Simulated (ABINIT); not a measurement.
Runs of ABINIT 10.8.3 (patched build) on BiBrO. The structure is tetragonal, space group P4/nmm (No. 129). Conventional cell: a = 3.916 Å, b = 3.916 Å, c = 8.077 Å, α = 90.00°, β = 90.00°, γ = 90.00°. Around Bi (site symmetry 4mm) lie 4 O at 2.32 Å. Around Br (site symmetry 4mm) lie 4 Bi at 3.18 Å and 4 O at 3.42 Å. O (site symmetry -4m2) is surrounded by 4 Bi at 2.32 Å. 

```tsv
level	potentials or basis	k mesh	mesh quality	gap on the mesh (eV)	pressure (GPa)	largest force (eV/Å)
PBEsol	JTH PAW PBE v2.0	4 × 4 × 2	not flagged	2.19	-0.1	0.19
PBE	JTH PAW PBE v2.0	6 × 6 × 3	not flagged	2.25	3.7	(c)
PBEsol	JTH PAW PBE v2.0	3 × 3 × 2	coarse	2.12	-0.1	(a)
PBE	JTH PAW PBE v2.0	4 × 4 × 2	not flagged	2.29	3.7	0.40
PBEsol	JTH PAW PBE v2.0	6 × 6 × 3	not flagged	(d)	-0.1	0.17
LDA	JTH PAW LDA v2.0	6 × 6 × 3	not flagged	2.12	-	0.20
PBE	JTH PAW PBE v2.0	3 × 3 × 2	coarse	2.21	3.7	0.42
LDA	JTH PAW LDA v2.0	3 × 3 × 2	coarse	(b)	-	0.22
```

Alike in all rows: task single point; no spin polarisation; cell as given; cutoff (eV) 626; smearing fermi-dirac 0.05 eV.

**Question.** Estimate the missing entries.

**Answer.** (a) 0.21; (b) 2.09; (c) 0.39; (d) 2.15.

Caveats: some runs use coarse meshes; spin-orbit coupling is left out, which as a rule narrows the gap of such compounds by several tenths of an eV; an odd mesh through Γ misses points on the zone boundary, where band edges often lie (some runs); the PAW data sets were made with another functional, which shifts forces and pressure a little (some runs).

A k mesh can miss the band edges, and the runs leave out spin-orbit coupling on Bi, Br.

Wall times with 6 atoms in the input: PBE single point (3 runs), 58 s to 3.1 min each; PBEsol single point (3 runs), 83 s to 3.7 min each; LDA single point (2 runs), 52 s to 2.9 min each. They ran on one thread of Arm Neoverse V1. Launch command: `abinit run.abi > log 2>&1`. This isn't a like-for-like benchmark. The hosts were shared with other jobs, which can slow a run.
